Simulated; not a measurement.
Task: relaxations under a series of pressures of RbCaBr3, space group Pm-3m, with the program, Python API. Give the script and its output. Level of theory (first run): PBEsol, PAW, cutoff 470 eV, 2×2×2 k-points, fixed occupations.

```
Rb Ca Br
1.0
     5.73669    0.00000    0.00000
     0.00000    5.73669    0.00000
     0.00000    0.00000    5.73669
Rb Ca Br
1 1 3
Cartesian
  2.8683 2.8683 2.8683
  0.0000 0.0000 0.0000
  2.8683 0.0000 0.0000
  0.0000 2.8683 0.0000
  0.0000 0.0000 2.8683
```

`rbcabr3.py`
```python
"""Cell of RbCaBr3 under pressure."""

import logging
import sys

import dft as az
import numpy as np
from pymatgen.core import Lattice, Structure
from pymatgen.io.ase import AseAtomsAdaptor

logging.basicConfig(stream=sys.stdout, format="[%(levelname)s] %(message)s")
log = logging.getLogger("dft_job")
log.setLevel(logging.INFO)

def edges_and_angles(cell):
    cell = np.asarray(cell)
    a, b, c = np.linalg.norm(cell, axis=1)
    cosines = cell[1] @ cell[2] / (b * c), cell[0] @ cell[2] / (a * c), cell[0] @ cell[1] / (a * b)
    return (a, b, c, *np.degrees(np.arccos(cosines)))


def main() -> None:
    pmg_structure = Structure(
        Lattice([[5.73669, 0.0, 0.0], [0.0, 5.73669, 0.0], [0.0, 0.0, 5.73669]]),
        ["Rb", "Ca", "Br", "Br", "Br"],
        [
            [0.5, 0.5, 0.5],
            [0.0, 0.0, 0.0],
            [0.5, 0.0, 0.0],
            [0.0, 0.5, 0.0],
            [0.0, 0.0, 0.5],
        ],
    )
    xtal = az.Crystal.from_ase(AseAtomsAdaptor.get_atoms(pmg_structure))

    job = (
        xtal.calculation()
        .functional(az.Functional.PBESOL)
        .basis(470, density_ratio=6)
        .scf(extra_bands=8, algorithm="direct_min")
        .occupations("fixed")
        .kpoints(mesh=(2, 2, 2), center="monkhorst-pack")
        .eigensolver("davidson", mixed_precision=False)
    )

    # H = F + PV, with 1 GPa A^3 = 1/160.21766 eV
    rows = []
    for pressure in [-2, 0, 2, 5, 10]:
        done = job.relax(cell=True, pressure=pressure, force_tolerance=0.1).run()
        cell = done.lattice.cell_ang
        n_atoms = len(done.lattice.sites)
        volume = abs(np.linalg.det(cell)) / n_atoms
        enthalpy = done.report["free_energy_ev"] / n_atoms + pressure * volume / 160.21766
        rows.append((pressure, volume, enthalpy, *edges_and_angles(cell)))
        log.info(f"{pressure} GPa done: {volume:.4f} A^3/atom")

    log.info(" P (GPa)  V (A^3/atom)  H (eV/atom)     a       b       c")
    for row in rows:
        log.info("{:8.1f} {:12.4f} {:14.5f} {:7.4f} {:7.4f} {:7.4f}".format(*row[:6]))
    p, v = np.array([row[0] for row in rows], float), np.array([row[1] for row in rows])
    print("mean bulk modulus between rows (GPa):", np.round(-np.diff(p) / np.diff(np.log(v)), 1))


if __name__ == "__main__":
    main()
```

```console
$ python rbcabr3.py
[INFO] -2 GPa done: 39.5996 A^3/atom
[INFO] 0 GPa done: 35.2901 A^3/atom
[INFO] 2 GPa done: 32.7554 A^3/atom
[INFO] 5 GPa done: 30.1599 A^3/atom
[INFO] 10 GPa done: 27.4136 A^3/atom
[INFO]  P (GPa)  V (A^3/atom)  H (eV/atom)     a       b       c
[INFO]     -2.0      39.5996    -2646.42998  5.8285  5.8285  5.8285
[INFO]      0.0      35.2901    -2645.96503  5.6089  5.6089  5.6089
[INFO]      2.0      32.7554    -2645.54176  5.4712  5.4712  5.4712
[INFO]      5.0      30.1599    -2644.95495  5.3227  5.3227  5.3227
[INFO]     10.0      27.4136    -2644.06011  5.1560  5.1560  5.1560
mean bulk modulus between rows (GPa): [17.4 26.8 36.3 52.4]
```

The volume falls from 39.60 Å³ an atom at -2 GPa to 27.41 at 10 GPa, by 30.8 %. Between -2 and 0 GPa, -V dP/dV is about 17 GPa, a mean over that step.

What to keep in mind:
- These settings explore the input space; cutoff and mesh may be short of convergence.
- At a fixed pressure a relaxation lowers the enthalpy F + PV, while F alone can rise.
- The k-point mesh is coarse, and energy and stress weren't tested for convergence.
- This cell is a computed structure, which may not be the phase found in nature.
- Symmetry holds the cell in this phase, whether or not it is the stable one at each pressure.
- Run time: 42 s on 1 thread of Intel(R) Xeon(R) 6975P-C (Granite Rapids), with other jobs on the host, peak memory 0.58 GiB.
